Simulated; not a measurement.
A first try at a scan of the Hubbard U of GdSe, space group Fm-3m, using the program's Python interface.

Input file `gdse.cif`:
```cif
data_GdSe
_cell_length_a 4.080713
_cell_length_b 4.080713
_cell_length_c 4.080713
_cell_angle_alpha 60.00000
_cell_angle_beta 60.00000
_cell_angle_gamma 60.00000
_symmetry_space_group_name_H-M 'P 1'
_symmetry_Int_Tables_number 1
loop_
_symmetry_equiv_pos_as_xyz
'x, y, z'
loop_
_atom_site_label
_atom_site_type_symbol
_atom_site_fract_x
_atom_site_fract_y
_atom_site_fract_z
Gd1 Gd    0.000000    0.000000    0.000000
Se2 Se    0.500000    0.500000    0.500000
```

Script `plus_u_gdse.py`:
```python
"""How the states of GdSe follow the Hubbard U."""

import dft as az
from ase.io import read
import numpy as np
import pandas as pd


def count_gap(report):
    # lowest empty less highest filled band, counting bands; zero where they overlap
    return max(report.get("gap_by_band_count_ev") or 0.0, 0.0)

atoms = read("gdse.cif")
structure = az.Crystal.from_ase(atoms).moments(Gd=9.1)

setup = (
    structure.calculation()
    .functional("PBEsol")
    .basis(420)
    .kpoints(9, center="gamma")
    .occupations(az.OccupationsMethod.FERMI_DIRAC, width=0.1)
    .spin("collinear")
    .relax()
    .elastic("clamped_ion")
    .band_table()
)
rows = []
for u in [0.0, 2.0, 4.0, 6.0]:
    data = setup.hubbard("Gd", "f", u_eff=u).run(threads=1, pin="off").report
    shell = data["hubbard"]["n_scf"]
    rows.append((u, count_gap(data), sum(shell) / len(shell), max(abs(m) for m in data["site_moments_mub"]), data["n_iterations"]))
print(pd.DataFrame(rows, columns=["U_eff eV", "gap by band count eV", "Gd f occupation (projector)", "largest moment muB", "iterations"]).round(4).to_string(index=False))
print("eigenvalues of the first occupation matrix at the last U, by spin:")
for channel in data["hubbard"]["n_eig"][0]:
    print("  ", " ".join(f"{n:.3f}" for n in channel))
```

`python plus_u_gdse.py` gives:
```text
Traceback (most recent call last):
  File "plus_u_gdse.py", line 24, in <module>
    .elastic("clamped_ion")
     ~~~~~~~^^^^^^^^^^^^^^^
  ...
dft.errors.InputError: .elastic: this is already a relax run, and a run has one kind. Branch from the calculation before .relax(…) to get a elastic run with the same settings
```
(Library frames cut from the traceback.)

Find the fault and give the corrected script.

The fault: two kinds of run are asked of one calculation. Mended:

```diff
--- before
+++ after
@@ -22,4 +22,2 @@
     .spin("collinear")
-    .relax()
-    .elastic("clamped_ion")
     .band_table()
```

After the fix:

```console
$ python plus_u_gdse.py
DeckWarning: where an SCF of this run starts from atoms to list the orders of its open shells, Gd (site 0, from 0) starts with 6.64 μB on its 4f shell and 0.64 μB on its 5d shell, in the place of the 9.10 μB that the deck gives it: its open shells can hold no more by Hund's first rule. To start from spheres of the given moment, type scf.initial_density.shell_occupations: []
 U_eff eV  gap by band count eV  Gd f occupation (projector)  largest moment muB  iterations
      0.0                   0.0                       7.2501              6.7626          12
      2.0                   0.0                       7.1262              6.9271          11
      4.0                   0.0                       7.0557              7.0193          11
      6.0                   0.0                       7.0303              7.0523          10
eigenvalues of the first occupation matrix at the last U, by spin:
   0.999 0.999 0.999 1.000 1.000 1.000 1.000
   0.002 0.003 0.003 0.003 0.007 0.007 0.007
```
(Warnings from the package without file and line.)

Reading the output:
- Open f shells: with a Hubbard U, without spin-orbit coupling; the state reached hangs on the start and needn't be the lowest.
- For a metal this k-point mesh is coarse: on a finer one energies can move by several to tens of meV an atom and pressures by half a GPa or more, differences at one mesh by less.
- A gap by band count of zero or less means overlapping bands, a metal.
- The structure is a deposited one; some such entries were measured under pressure or heat, so a shift against it needn't be the functional's error alone.
- Levels are Kohn-Sham eigenvalues on this mesh, without spin-orbit coupling.
- Shell occupations and the effect of U depend on the projectors; a run with no .spin step is spin-unpolarised, and each U may end in a state that isn't the lowest.
- It ran for 39 s on 1 thread of Arm Neoverse V2 (shared host), peak memory 0.61 GiB.

(A comment or docstring line of the script was reworded after the run, the code is as it ran.)
